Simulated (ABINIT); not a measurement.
# NiO2 (R-3m) in ABINIT: single point with PBE

Aim: the single point of NiO2 with PBE.

All numbers are computed with ABINIT 10.8.3 (patched build); they aren't measurements. Logs are shortened: lines on timing, memory, paths and dates and some standing lists are left out, and cuts for length are marked. The log counts tension as positive stress, the text compression.

## (1) The crystal as given

It takes space group R-3m (No. 166, trigonal). The conventional cell has a = 2.804 Å, b = 2.804 Å, c = 20.923 Å, α = 90.00°, β = 90.00°, γ = 120.00°. Ni (site symmetry -3m) is surrounded by 6 O at 1.88 Å. Around O (site symmetry 3m) lie 3 Ni at 1.88 Å.

The cell comes from a database or a generator and needn't be the stable form of this composition.

## (2) Single point, PBE, collinear spin, ferromagnetic start

File run.abi:

```
# Pseudopotentials
pp_dirpath "./"
pseudos "Ni.GGA_PBE-JTH.xml, O.GGA_PBE-JTH.xml"

# Structure
acell 3*1.0
rprim
     2.6496396077     1.5297701407    13.1795070011
    -2.6496396077     1.5297701407    13.1795070011
     0.0000000000    -3.0595402815    13.1795070011
ntypat 2
znucl 28 8
natom 3
typat 1 2 2
xred
     0.0000000000     0.0000000000     0.0000000000
     0.3787890000     0.3787890000     0.3787890000
     0.6212110000     0.6212110000     0.6212110000

# Plane-wave basis
ecut 41.0
pawecutdg 63.0
pawxcdev 0

# k points
kptopt 1
ngkpt 11 11 11
nshiftk 1
shiftk 0.0 0.0 0.0

# Exchange and correlation
ixc 11

# Bands and occupations
nband 20
occopt 3
tsmear 0.05 eV

# Spin
nsppol 2
spinat
     0.0000000000     0.0000000000     2.5000000000
     0.0000000000     0.0000000000     0.0000000000
     0.0000000000     0.0000000000     0.0000000000

# SCF cycle
nstep 100
tolvrs 1.0e-9

# Output
iomode 3
prtwf 0
prtden 0
prteig 0
prtebands 0
enunit 1
```

Potentials or basis: JTH PAW PBE v2.0.

The run is started by

```
$ mpirun --bind-to none -np 4 abinit run.abi > log 2>&1
```

run.abo:

```text
.Version 10.8.3 of ABINIT
 Symmetries : space group R-3 m (#166); Bravais hR (rhombohedral)
================================================================================
 Values of the parameters that define the memory need of the present run
     intxc =       0    ionmov =       0      iscf =      17    lmnmax =      18
     lnmax =       6     mgfft =      80  mpssoang =       3    mqgrid =    3001
     natom =       3  nloc_mem =       2    nspden =       2   nspinor =       1
    nsppol =       2      nsym =      12    n1xccc =       1    ntypat =       2
    occopt =       3   xclevel =       2
       mpw =        4061          nfft =      512000          nkpt =         146
Pmy_natom=         1
 PAW method is used; the additional fine FFT grid is defined by:
   mgfftf=       100    nfftf =   1000000
================================================================================
================================================================================

--------------------------------------------------------------------------------
------------- Echo of variables that govern the present computation ------------
--------------------------------------------------------------------------------
 -outvars: echo values of preprocessed input variables --------
            acell      1.0000000000E+00  1.0000000000E+00  1.0000000000E+00 Bohr
              amu      5.86900000E+01  1.59994000E+01
             ecut      4.10000000E+01 Hartree
           enunit           1
                       outvar_i_n : Printing only first  50 k-points.
              ixc          11
                       outvar_i_n : Printing only first  50 k-points.
         kptrlatt       11    0    0      0   11    0      0    0   11
          kptrlen      5.82920714E+01
            natom           3
            nband          20
            ngfft          80      80      80
          ngfftdg         100     100     100
             nkpt         146
           nspden           2
           nsppol           2
            nstep         100
             nsym          12
           ntypat           2
                       prtocc : prtvol=0, do not print more k-points.
                       1.000000  1.000000  1.000000  1.000000  1.000000  1.000000
                       1.000000  1.000000  1.000000  1.000000  1.000000  1.000000
                       1.000000  1.000000  1.000000  0.000000  0.000000  0.000000
                       0.000000  0.000000
                       1.000000  1.000000  1.000000  1.000000  1.000000  1.000000
                       1.000000  1.000000  1.000000  1.000000  1.000000  1.000000
                       1.000000  1.000000  1.000000  0.000000  0.000000  0.000000
                       0.000000  0.000000
                       1.000000  1.000000  1.000000  1.000000  1.000000  1.000000
                       1.000000  1.000000  1.000000  1.000000  1.000000  1.000000
                       1.000000  1.000000  1.000000  0.000000  0.000000  0.000000
                       0.000000  0.000000
                       1.000000  1.000000  1.000000  1.000000  1.000000  1.000000
                       1.000000  1.000000  1.000000  1.000000  1.000000  1.000000
                       1.000000  1.000000  1.000000  0.000000  0.000000  0.000000
                       0.000000  0.000000
                       1.000000  1.000000  1.000000  1.000000  1.000000  1.000000
[... 168 lines left out ...]
                       1.000000  1.000000  1.000000  1.000000  1.000000  1.000000
                       1.000000  1.000000  1.000000  0.000000  0.000000  0.000000
                       0.000000  0.000000
                       1.000000  1.000000  1.000000  1.000000  1.000000  1.000000
                       1.000000  1.000000  1.000000  1.000000  1.000000  1.000000
                       1.000000  1.000000  1.000000  0.000000  0.000000  0.000000
                       0.000000  0.000000
                       1.000000  1.000000  1.000000  1.000000  1.000000  1.000000
                       1.000000  1.000000  1.000000  1.000000  1.000000  1.000000
                       1.000000  1.000000  1.000000  0.000000  0.000000  0.000000
                       0.000000  0.000000
                       1.000000  1.000000  1.000000  1.000000  1.000000  1.000000
                       1.000000  1.000000  1.000000  1.000000  1.000000  1.000000
                       1.000000  1.000000  1.000000  0.000000  0.000000  0.000000
                       0.000000  0.000000
                       prtocc : prtvol=0, do not print more k-points.
           occopt           3
        pawecutdg      6.30000000E+01 Hartree
         pawxcdev           0
           prtden           0
        prtebands           0
           prteig           0
            prtwf           0
            rprim      2.6496396077E+00  1.5297701407E+00  1.3179507001E+01
                      -2.6496396077E+00  1.5297701407E+00  1.3179507001E+01
                       0.0000000000E+00 -3.0595402815E+00  1.3179507001E+01
          spgroup         166
           spinat      0.0000000000E+00  0.0000000000E+00  2.5000000000E+00
                       0.0000000000E+00  0.0000000000E+00  0.0000000000E+00
[... 147 lines left out ...]
 Radius=ratsph(iatom), smearing ratsm=  0.0000. Diff(up-dn)=approximate z local magnetic moment.
    Atom    Radius    up_density   dn_density  Total(up+dn)  Diff(up-dn)
    1 Ni   1.81432     7.879253     7.879253     15.758506     0.000000
    2  O   1.41465     2.240251     2.240252      4.480503    -0.000000
    3  O   1.41465     2.240251     2.240252      4.480503    -0.000000
 ------------------------------------------------------------------------------------------------------------
  Sum:                12.359756    12.359756     24.719511    -0.000000
 Total magnetization (from the atomic spheres):               -0.000000
 Total magnetization (exact up - dn):                          0.000000

================================================================================

 ----iterations are completed or convergence reached----

 Mean square residual over all n,k,spin=   51.522E-09; max=  22.446E-05
 reduced coordinates (array xred) for    3 atoms
       0.000000000000      0.000000000000      0.000000000000
       0.378789000000      0.378789000000      0.378789000000
       0.621211000000      0.621211000000      0.621211000000
 rms dE/dt=  3.0371E-03; max dE/dt=  3.7196E-03; dE/dt below (all hartree)
    1       0.000000000000      0.000000000000      0.000000000000
    2      -0.003719648300     -0.003719648300     -0.003719648300
    3       0.003719648300      0.003719648300      0.003719648300

 cartesian coordinates (angstrom) at end:
    1      0.00000000000000     0.00000000000000     0.00000000000000
    2     -0.00000000000000    -0.00000000002004     7.92535840352236
    3      0.00000000000000    -0.00000000003287    12.99752585003928

 cartesian forces (hartree/bohr) at end:
    1      0.00000000000000    -0.00000000000000    -0.00000000000000
    2     -0.00000000000000    -0.00000000000000     0.00028222969947
    3     -0.00000000000000     0.00000000000000    -0.00028222969947
 frms,max,avg= 1.3304436E-04 2.8222970E-04   0.000E+00  0.000E+00  0.000E+00 h/b

 cartesian forces (eV/Angstrom) at end:
    1      0.00000000000000    -0.00000000000000    -0.00000000000000
    2     -0.00000000000000    -0.00000000000000     0.01451283465991
    3     -0.00000000000000     0.00000000000000    -0.01451283465991
 frms,max,avg= 6.8414159E-03 1.4512835E-02   0.000E+00  0.000E+00  0.000E+00 e/A
 length scales=  1.000000000000  1.000000000000  1.000000000000 bohr
              =  0.529177210544  0.529177210544  0.529177210544 angstroms
 Fermi (or HOMO) energy (eV) =   0.25601   Average Vxc (eV)=  -7.88895
 Eigenvalues (   eV  ) for nkpt= 146  k points, SPIN UP:
 kpt#   1, nband= 20, wtk=  0.00075, kpt=  0.0000  0.0000  0.0000 (reduced coord)
-104.45764  -64.87970  -64.87970  -64.62035  -19.73267  -17.46766   -5.63822   -5.63822
  -5.62151   -2.34036   -2.34036   -1.59375   -1.29052   -1.29052   -0.51728    2.00833
   2.00833    6.51141   10.01480   10.12247
 prteigrs : prtvol=0 or 1, do not print more k-points.

 Eigenvalues (   eV  ) for nkpt= 146  k points, SPIN DOWN:
 kpt#   1, nband= 20, wtk=  0.00075, kpt=  0.0000  0.0000  0.0000 (reduced coord)
-104.45764  -64.87970  -64.87970  -64.62035  -19.73267  -17.46766   -5.63822   -5.63822
  -5.62151   -2.34036   -2.34036   -1.59375   -1.29052   -1.29052   -0.51728    2.00833
   2.00833    6.51148   10.01480   10.12252
 prteigrs : prtvol=0 or 1, do not print more k-points.

--- !EnergyTerms
iteration_state     : {dtset: 1, }
comment             : Components of total free energy in Hartree
kinetic             :  4.36635304805695E+01
hartree             :  1.49372592822270E+02
xc                  : -1.24715635081254E+01
Ewald energy        : -2.21108955533101E+01
psp_core            :  2.91795752249158E+00
local_psp           : -3.61053722681876E+02
PAW spherical_terms : -3.40939838990123E+00
internal            : -2.03091499307882E+02
'-kT*entropy'       : -1.72731136163062E-08
total_energy        : -2.03091499325155E+02
total_energy_eV     : -5.52640123141217E+03
...

--- !EnergyTermsDC
iteration_state     : {dtset: 1, }
comment             : '"Double-counting" decomposition of free energy'
band_energy         : -2.67675215615803E+01
Ewald energy        : -2.21108955533101E+01
psp_core            :  2.91795752249158E+00
xc_dc               : -1.45630033065104E+02
PAW spherical_terms : -1.15010068137467E+01
internal            : -2.03091499471249E+02
'-kT*entropy'       : -1.72731136163062E-08
total_energy_dc     : -2.03091499488522E+02
total_energy_dc_eV  : -5.52640123585763E+03
...

--- !EnergyTermsWithPAWCore
iteration_state     : {dtset: 1, }
comment             : 'Components of total free energy, including PAW core contributions'
Total energy        : -1.67124325416346E+03
Total energy DC     : -1.67124325432683E+03
Total energy (eV)   : -4.54768457000321E+04
Total energy DC (eV): -4.54768457044775E+04
...

 Cartesian components of stress tensor (hartree/bohr^3)
  sigma(1 1)= -6.58748733E-05  sigma(3 2)=  2.28576370E-14
  sigma(2 2)= -6.58748730E-05  sigma(3 1)=  0.00000000E+00
  sigma(3 3)=  8.25643269E-07  sigma(2 1)=  0.00000000E+00

-Cartesian components of stress tensor (GPa)         [Pressure=  1.2840E+00 GPa]
- sigma(1 1)= -1.93810569E+00  sigma(3 2)=  6.72494899E-10
- sigma(2 2)= -1.93810568E+00  sigma(3 1)=  0.00000000E+00
- sigma(3 3)=  2.42912636E-02  sigma(2 1)=  0.00000000E+00

== END DATASET(S) ==============================================================
================================================================================

 -outvars: echo values of variables after computation  --------
            acell      1.0000000000E+00  1.0000000000E+00  1.0000000000E+00 Bohr
           etotal     -2.0309149949E+02
            fcart      9.0698544914E-20 -0.0000000000E+00 -0.0000000000E+00
                      -3.5325353218E-20 -1.2604039325E-19  2.8222969947E-04
                      -5.5373191695E-20  1.2604039325E-19 -2.8222969947E-04
            rprim      2.6496396077E+00  1.5297701407E+00  1.3179507001E+01
                      -2.6496396077E+00  1.5297701407E+00  1.3179507001E+01
                       0.0000000000E+00 -3.0595402815E+00  1.3179507001E+01
           strten     -6.5874873320E-05 -6.5874872992E-05  8.2564326872E-07
                       2.2857637023E-14  0.0000000000E+00  0.0000000000E+00
           xangst      0.0000000000E+00  0.0000000000E+00  0.0000000000E+00
                      -1.2372240968E-16 -2.0044454952E-11  7.9253584035E+00
                       4.5888620459E-17 -3.2872910982E-11  1.2997525850E+01
             xred      0.0000000000E+00  0.0000000000E+00  0.0000000000E+00
                       3.7878900000E-01  3.7878900000E-01  3.7878900000E-01
                       6.2121100000E-01  6.2121100000E-01  6.2121100000E-01
 Calculation completed.
```

Run time: 19 min. Hardware: 4 MPI ranks of Intel Xeon 6975P-C (Granite Rapids), shared host; peak memory 3.6 GiB.

What came out:

* Free energy: -5526.4012 eV
* Pressure: 1.3 GPa
* Largest force: 0.015 eV/Å
* Band gap on the k mesh: 1.31 eV, indirect (least direct gap 1.57 eV)
* Net moment: 0.00 μB per cell
* Valence electrons inside the program's atomic spheres: Ni 15.76; O 4.48

Forces in eV/Å, atoms in the order of the input:
```
Ni   0.000  0.000  0.000
O    0.000  0.000  0.015
O    0.000  0.000 -0.015
```

Stress tensor (GPa, compression positive):
```
 1.94  0.00  0.00
 0.00  1.94  0.00
 0.00  0.00 -0.02
```

Caveat: the starting moments collapsed, and a magnetic state may lie lower; an odd mesh through Γ misses points on the zone boundary, where band edges often lie.
